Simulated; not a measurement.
The system is BaO2.

```
Ba O
1.0
    -1.90080    1.90080    3.38930
     1.90080   -1.90080    3.38930
     1.90080    1.90080   -3.38930
Ba O
1 2
Direct
  0.00000 0.00000 0.00000
  0.60930 0.60930 0.00000
  0.39070 0.39070 0.00000
```

Base run:

```yaml
Program: an electronic-structure code
Functional: BLYP
Potentials_or_basis: built-in PAW
Cutoff: "420 eV (not typed: the program's choice for these potentials)"
k_mesh: 10 × 10 × 10
Occupations: fermi-dirac, width 0.05 eV
Spin: no spin polarisation
```

Its results: band gap on the k mesh 2.46 eV, direct; pressure 7.1 GPa; largest force 0.514 eV/Å.

Question: After a change of settings the same cell gave: band gap on the k mesh 2.26 eV, direct; pressure 2.9 GPa; largest force 0.072 eV/Å. Which change was it?
A. functional from BLYP to r2SCAN; cutoff from 420 eV (not typed: the program's choice for these potentials) to 500 eV (not typed: the program's choice for these potentials)
B. functional from BLYP to revPBE
C. functional from BLYP to PBE; occupations from fermi-dirac, width 0.05 eV to gaussian, width 0.029 eV

Answer: C.

Caveats: spin-orbit coupling is left out, which moves the levels of the heavy elements; the PAW data sets come from PBE, with cores solved anew for the run's functional, which leaves a small shift of forces and pressure (some runs).

Wall-clock times with 3 atoms in the input: PBE single point (3 runs), 3 to 4 s each; BLYP band structure, 6.7 s; revPBE band structure, 8.4 s; r2SCAN band structure, 12 s. They ran on one thread of Intel Xeon at 2.3 GHz. This isn't a like-for-like benchmark. The hosts were shared, and the program was a development build.
